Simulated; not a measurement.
## CsH: changes ranked by their effect on the pressure

```yaml
crystal:
  lattice:
    - [3.81841, 0.00000, 0.00000]
    - [0.00000, 3.81841, 0.00000]
    - [0.00000, 0.00000, 3.81841]
  atoms:
    - { symbol: Cs, position: [0.00000, 0.00000, 0.00000] }
    - { symbol: H, position: [0.50000, 0.50000, 0.50000] }
```

Atoms are numbered in the order listed.

Structure from Materials Project entry mp-632319 (possibly hypothetical), not relaxed further.

The calculation used DFT, r2SCAN, all-electron LAPW, scalar-relativistic.

The runs use a Γ-centred 8×8×8 k mesh, Fermi–Dirac smearing of 0.01 eV, basis error target 0.5 meV/atom, no spin polarisation.

Spin–orbit coupling is off unless a change turns it on.

In this reference run the pressure is 0.0 GPa (positive in compression). Each change below is made alone, on the same k mesh, with fractional coordinates held unless an atom is moved; x, y and z are the Cartesian axes.

Q: One change shifts the pressure by +0.1 GPa. Which?
A. no relativity
B. functional pbesol
C. functional lda
D. volume scaled by 1.02

A: A. The others give: functional pbesol, -0.9 GPa; functional lda, -1.9 GPa; volume scaled by 1.02, -0.3 GPa.

Timing: 5 timed runs behind this (inputs of 2 atoms) took 4.6 to 7.3 s of wall time each (median 6.2 s), on one thread of Arm Neoverse V1 (where recorded). Launch command: `dft run input.yaml --threads 1 --pin off --max-ram 2048MiB --backend cpu --events-out ev --progress --plain --runs-dir out`. Some hosts were shared with other jobs. The program was a development build.
